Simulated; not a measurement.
**SiO2 (P3_121), random displacements**

The calculation used DFT PBEsol, scalar-relativistic, plane waves, PAW. Cutoff 420 eV, Γ-centred 6×6×4 k-points, Gaussian smearing of 0.05 eV. No spin polarisation. Energies are free energies at this smearing, counted from the undisturbed cell; pressure is positive in compression.

The starting cell (relaxed at this level):

```
Si O
1.0
     4.28475   -2.47374    0.00005
     4.28475    2.47374    0.00005
     0.00006    0.00000    5.44050
Si O
3 6
Direct
  0.47018 0.00011 0.16667
  0.52961 0.47039 0.50000
  0.99989 0.52982 0.83333
  0.26693 0.58758 0.71454
  0.85442 0.41260 0.61880
  0.58740 0.14558 0.38120
  0.14535 0.26716 0.04790
  0.41242 0.73307 0.28546
  0.73284 0.85465 0.95210
```

The atoms are displaced (Å, in the unstrained cell):

```tsv
atom	ux	uy	uz
Si1	0.099	0.002	-0.060
Si2	-0.135	-0.039	-0.407
Si3	-0.065	-0.043	-0.054
O4	-0.001	-0.114	0.233
O5	0.008	0.059	-0.051
O6	0.266	-0.096	0.096
O7	-0.313	0.173	0.123
O8	0.044	0.059	0.086
O9	0.098	0.000	0.035
```

Strain (Voigt, engineering shear): (-0.0877, 0.0509, 0.1008, 0.0354, -0.0113, -0.0103).

(1) What are the energy change, the stress and the forces?

Results:

(1) ΔE = 1164.1 meV/atom; stress (xx, yy, zz, yz, xz, xy; compression positive) (20.83, 23.01, -21.34, 3.35, 1.20, 33.95) GPa; gap on the mesh 2.39 eV.
```tsv
atom	Fx (eV/Å)	Fy	Fz
Si1	-1.08	0.29	-2.47
Si2	19.50	23.38	14.62
Si3	-2.14	2.17	2.73
O4	2.43	-1.83	-2.65
O5	-0.55	1.38	-0.95
O6	-21.38	-26.45	-9.38
O7	2.72	-2.85	-0.54
O8	1.73	3.12	-2.91
O9	-1.24	0.80	1.56
```

Cost: 1 run of about 0.8 core-minutes, on Intel Xeon Processor @ 2.50GHz (Skylake/Cascade Lake) (shared hosts).